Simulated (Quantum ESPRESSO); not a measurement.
AgI under changes of volume

One of the cells (29.346 Å³/atom); the others are scaled copies at fixed shape and fractional positions:

```
I Ag
1.0
     0.00000    3.08450    3.08450
     3.08450    0.00000    3.08450
     3.08450    3.08450    0.00000
I Ag
1 1
Direct
  0.50000 0.50000 0.50000
  0.00000 0.00000 0.00000
```


| Property | Result |
| --- | --- |
| Program | Quantum ESPRESSO 7.5 |
| Functional | LDA |
| Potentials or basis | GBRV 1.5 LDA |
| Cutoff | 762 eV |
| Density cutoff | 6095 eV |
| k mesh | 8 × 8 × 8 |
| Occupations | fermi-dirac, width 0.05 eV |
| Spin | no spin polarisation |

```csv
volume (Å³/atom),energy over the lowest point (meV/atom),pressure (GPa),gap on the mesh (eV)
27.586,0.00,-3.5,0.34
28.173,13.50,-4.3,0.40
28.759,29.53,-4.9,0.45
29.346,?,?,?
29.933,67.82,-5.9,0.55
30.520,89.43,-6.3,0.60
31.107,112.40,-6.6,0.65
```

Task: What does the run at 29.346 Å³/atom give?

Result: Energy over the lowest point 47.77 meV/atom; pressure -5.4 GPa; gap on the mesh 0.51 eV.

Worked out: A Birch-Murnaghan fit of order 3 (a polynomial in V^(-2/3)) to the other rows has no minimum within the range. It gives 47.74 meV/atom at 29.346 Å³/atom, against the run's 47.77, and -dE/dV = -5.2 GPa, against -5.4. A straight line through the other rows of the gap, of slope 2.55 eV per unit of ln V, gives 0.50 eV, against the run's 0.51.

Energies are extrapolated to zero smearing.

Caveats: spin-orbit coupling is left out, which moves the levels of the heavy elements.

A mesh can miss the band edges.

Run times: 7 timed runs behind this (LDA single point; inputs of 2 atoms) needed 20 to 27 s of wall time each (median 21 s), on 2 MPI ranks of Arm Neoverse V1. Launch command: `OMP_NUM_THREADS=1 mpirun -n 2 pw.x -nk 2 -in pw.in > pw.out`. The hosts were shared, so the times are rough.
